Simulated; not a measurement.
Crystal: NbW.

```
W Nb
1.0
     1.61743   -2.27363    0.00000
     1.61743    2.27363    0.00000
     0.00000    0.00000    4.59849
W Nb
1 1
Cartesian
  1.6174 0.0000 2.2992
  0.0000 0.0000 0.0000
```

The cell comes from a database or a generator and needn't be the stable form of this composition.

Program: an electronic-structure code. Alike in all runs: potentials or basis built-in PAW; cell as given; smearing fermi-dirac 0.05 eV.

Question: Order these runs on this cell by their pressure, lowest first.
A. level r2SCAN; spin off; k mesh 6 × 6 × 4; cutoff (eV) 500; mesh quality coarse
B. level LDA; spin off; k mesh 6 × 6 × 4; cutoff (eV) 420; mesh quality coarse
C. level PBEsol; spin SOC, no magnetisation; k mesh 10 × 10 × 6; cutoff (eV) 420; points for each segment of the path 14; mesh quality not flagged

Answer: B (-11.6 GPa), C (-6.6 GPa), A (-2.4 GPa).

Caveats: some runs use coarse meshes; the PAW data sets come from PBE, with cores solved anew for the run's functional, which leaves a small shift of forces and pressure; the density of states is complete only up to the lowest level of the last band computed (some runs).

Not every run made on this cell is shown here.

Time and hardware: 3 timed runs behind this (inputs of 2 atoms) took 1.9 to 30 s of wall time each, on 2 threads of Arm Neoverse V1. For example: PBEsol band structure with spin-orbit coupling, 30 s. The hosts were shared, and the program was a development build.
